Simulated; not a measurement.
**SnS₂ (P-3m1): PBEsol against r²SCAN and LDA**

```
Sn S
1.0
     3.65109    0.00000    0.00000
    -1.82554    3.16194    0.00000
     0.00000    0.00000    6.06140
Sn S
1 2
Direct
  0.00000 0.00000 0.00000
  0.33333 0.66667 0.24316
  0.66667 0.33333 0.75684
```

This cell (23.33 Å³ an atom) was relaxed by PAW under PBEsol, and each functional gets its own cell relaxed so. Quantity: harmonic phonons by finite displacements (no LO-TO term; negative means unstable), on a 2×2×2 q mesh.

Runs: (1) PBEsol, all-electron LAPW, scalar-relativistic; k mesh 6×6×4, fixed occupations, basis error target 1 meV/atom. (2) r²SCAN, all-electron LAPW, scalar-relativistic; k mesh 6×6×4, fixed occupations, basis error target 1 meV/atom. (3) LDA, all-electron LAPW, scalar-relativistic; k mesh 6×6×4, fixed occupations, basis error target 0.5 meV/atom.

Under PBEsol: highest mode = 352 cm⁻¹, lowest at M = 70.3 cm⁻¹, lowest at A = 19.9 cm⁻¹, lowest at L = 70.1 cm⁻¹, lowest optical at Γ = 199 cm⁻¹, highest at Γ = 339 cm⁻¹.

Which way does r²SCAN move the volume, and by how much?

a = 3.673, c = 6.265 Å, 24.40 Å³ an atom: 4.6 % larger.

What does r²SCAN give for these quantities?

| quantity | PBEsol | r²SCAN | change |
| --- | --- | --- | --- |
| highest mode | 352 cm⁻¹ | 359 cm⁻¹ | +2 % |
| lowest at M | 70.3 cm⁻¹ | 75.7 cm⁻¹ | +8 % |
| lowest at A | 19.9 cm⁻¹ | 17.9 cm⁻¹ | -10 % |
| lowest at L | 70.1 cm⁻¹ | 75.7 cm⁻¹ | +8 % |
| lowest optical at Γ | 199 cm⁻¹ | 203 cm⁻¹ | +2 % |
| highest at Γ | 339 cm⁻¹ | 345 cm⁻¹ | +2 % |

Which way does LDA move the volume, and by how much?

a = 3.632, c = 5.702 Å, 21.72 Å³ an atom: 6.9 % smaller.

What does LDA give for these quantities?

| quantity | PBEsol | LDA | change |
| --- | --- | --- | --- |
| highest mode | 352 cm⁻¹ | 352 cm⁻¹ | under 1 % |
| lowest at M | 70.3 cm⁻¹ | 70.3 cm⁻¹ | under 1 % |
| lowest at A | 19.9 cm⁻¹ | 30.6 cm⁻¹ | +54 % |
| lowest at L | 70.1 cm⁻¹ | 69.0 cm⁻¹ | -2 % |
| lowest optical at Γ | 199 cm⁻¹ | 206 cm⁻¹ | +3 % |
| highest at Γ | 339 cm⁻¹ | 336 cm⁻¹ | under 1 % |

Known limits: no dispersion correction, so the spacing and stiffness between layers or molecules are poor.

Wall times, where recorded: LDA phonon run, 14 min on 2 threads of Arm Neoverse V2; PBEsol phonon run, 15 min on 2 threads of Intel Xeon Platinum 8175M (Skylake/Cascade Lake); r2SCAN phonon run, 18 min on 2 threads of Arm Neoverse V1. Launch command: `dft run input.yaml --threads 2 --pin off --max-ram 6144MiB --backend cpu --events-out ev --progress --plain --runs-dir out`. Each time covers all that its run computed. The hosts were shared, and the program was a development build.
